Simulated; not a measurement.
# Mn2B: the effect of fixed moment

Mn2B:

```
CELL_PARAMETERS angstrom
-2.57400 2.57400 2.10400
2.57400 -2.57400 2.10400
2.57400 2.57400 -2.10400
ATOMIC_POSITIONS crystal
Mn 0.83700 0.66300 0.50000
Mn 0.33700 0.83700 0.17400
Mn 0.16300 0.33700 0.50000
Mn 0.66300 0.16300 0.82600
B 0.75000 0.75000 0.00000
B 0.25000 0.25000 0.00000
```

Alike in all runs:

```yaml
Program: an electronic-structure code
Task: single point
Functional: PBEsol
Potentials_or_basis: built-in PAW
Cutoff: "420 eV (not typed: the program's choice for these potentials)"
k_mesh: 7 × 7 × 7
Occupations: fermi-dirac, width 0.05 eV
```

```tsv
fixed moment	spin	starting moments	energy over the lowest run (meV/atom)	pressure (GPa)	largest force (eV/Å)
0	collinear spin, program default start	-	0.0	-25.1	0.25
4	collinear spin, ferromagnetic start	[1.0, 1.0, 1.0, 1.0, 0.0, 0.0] μB	30.8	-19.2	0.13
8	collinear spin, ferromagnetic start	[2.0, 2.0, 2.0, 2.0, 0.0, 0.0] μB	146.2	-4.3	0.21
12	collinear spin, ferromagnetic start	[3.0, 3.0, 3.0, 3.0, 0.0, 0.0] μB	532.2	22.5	0.38
16	collinear spin, ferromagnetic start	[4.0, 4.0, 4.0, 4.0, 0.0, 0.0] μB	1442.4	60.9	0.95
20	collinear spin, ferromagnetic start	[5.0, 5.0, 5.0, 5.0, 0.0, 0.0] μB	3245.7	113.7	0.80
24	collinear spin, ferromagnetic start	[6.0, 6.0, 6.0, 6.0, 0.0, 0.0] μB	?	?	?
32	collinear spin, ferromagnetic start	[8.0, 8.0, 8.0, 8.0, 0.0, 0.0] μB	13819.4	314.1	1.30
```

Problem. What does the run with fixed moment 24 give?

Solution. Energy over the lowest run 5788.7 meV/atom; pressure 173.0 GPa; largest force 0.06 eV/Å.

Worked out: A parabola through the other rows of the energy over the lowest run, of slope 749 meV/atom per unit of fixed moment there, gives 6323.1 meV/atom, against the run's 5788.7. A parabola through the other rows of the pressure, of slope 15.8 GPa per unit of fixed moment there, gives 167.8 GPa, against the run's 173.0. The largest force follows no smooth curve through the other rows.

Caveats: the total moment is fixed, so each spin has its own Fermi level; the PAW data sets come from PBE, with cores solved anew for the run's functional, which leaves a small shift of forces and pressure; the thresholds are loose for stress; the pressure on the cell as given is tens of GPa (some runs); forces of over 1 eV/Å show positions far from the minimum, so gaps and moduli don't describe the material at rest (some runs).

Run times: 8 timed runs behind this (PBEsol single point; inputs of 6 atoms) took 4.4 to 15 s of wall time each (median 9.4 s), on 2 threads of Intel Xeon Platinum 8488C (Sapphire Rapids). Launch command: `dft run input.yaml --threads 2 --pin off --max-ram 5632MiB --backend cpu --events-out ev --progress --plain --runs-dir out`. The hosts were shared, and the program was a development build.
